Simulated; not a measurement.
**Ca₃V₂O₈: Ca-43 NMR of the central transition**

Cell: a computed structure from the Materials Project (it need not be an observed phase), atoms as given.

Space group C2/m (No. 12); a = 9.7825, b = 5.5850, c = 7.1392 Å, β = 117.08°.

| site | Wyckoff | site symmetry | x | y | z |
| --- | --- | --- | --- | --- | --- |
| Ca1 | 4i | m | 0.8051 | 0.0000 | 0.4092 |
| Ca3 | 2a | 2/m | 0.0000 | 0.0000 | 0.0000 |
| V | 4i | m | 0.5940 | 0.0000 | 0.7858 |
| O6 | 8j | 1 | 0.4813 | 0.2567 | 0.6947 |
| O7 | 4i | m | 0.6782 | 0.0000 | 0.0553 |
| O8 | 4i | m | 0.2638 | 0.0000 | 0.2986 |

One atom of each set is listed; the run and its k-mesh use a cell of 13 atoms with edges of 5.63, 5.63, 7.14 Å.

Level of theory: DFT, r2SCAN, plane waves and PAW (field gradients read without the response of the frozen cores, which leaves them typically 4 to 6 % off), scalar-relativistic, 500 eV cutoff, Γ-centred 5×5×4 k-points, Fermi–Dirac smearing 0.02 eV.

Ca-43 has I = 7/2 and Q = -40.80 mb (Pyykkö 2018); at 16.4 T its Larmor frequency is ν₀ = 47.1 MHz. Only the quadrupole interaction is simulated: positions count from each site's isotropic chemical shift, and J coupling is left out, as are shift anisotropy and dipolar coupling, which fast spinning averages.

**Question.** Give C_Q, η, the quadrupolar product P_Q = |C_Q|(1 + η²/3)^½, the second-order isotropic shift and the breadth of the pattern (fast magic-angle spinning) for each Ca site.

**Answer.** 

| site | first shell | C_Q (MHz) | η | P_Q (MHz) | δ_QIS (ppm) | breadth (kHz) |
| --- | --- | --- | --- | --- | --- | --- |
| Ca1 | 4 O at 2.25–2.47 Å; also 6 O at 2.86–2.93 Å | 5.99 | 0.06 | 6.00 | -41.4 | 4.25 |
| Ca3 | 6 O at 2.49–2.50 Å | 4.87 | 0.04 | 4.87 | -27.4 | 2.79 |

δ_QIS = −(ν_Q²/30ν₀²)[I(I+1) − 3/4](1 + η²/3) × 10⁶ ppm with ν_Q = 3|C_Q|/[2I(2I−1)]; it falls as 1/B₀² in ppm, and the breadth as 1/B₀ in kHz.

At Ca1 V_zz points along its shortest bond, to O (within 1°).

At this cell the r2SCAN pressure is -7 GPa, so with r2SCAN the cell would shrink if it were relaxed. The entry's cell may itself be off. The largest force is 1.1 eV/Å, so the atoms aren't at the calculated equilibrium and relaxing them would move these values.

Timing: the run behind this (13 atoms in its input) took 31 s on one thread of Intel Xeon 6975P-C (Granite Rapids), with a peak memory of 1.1 GiB. Command: `dft run input.yaml --threads 1 --pin off --max-ram 3072MiB --backend cpu --events-out ev --progress --plain --runs-dir out`. The host was shared, so the time is rough. The program was a development build.
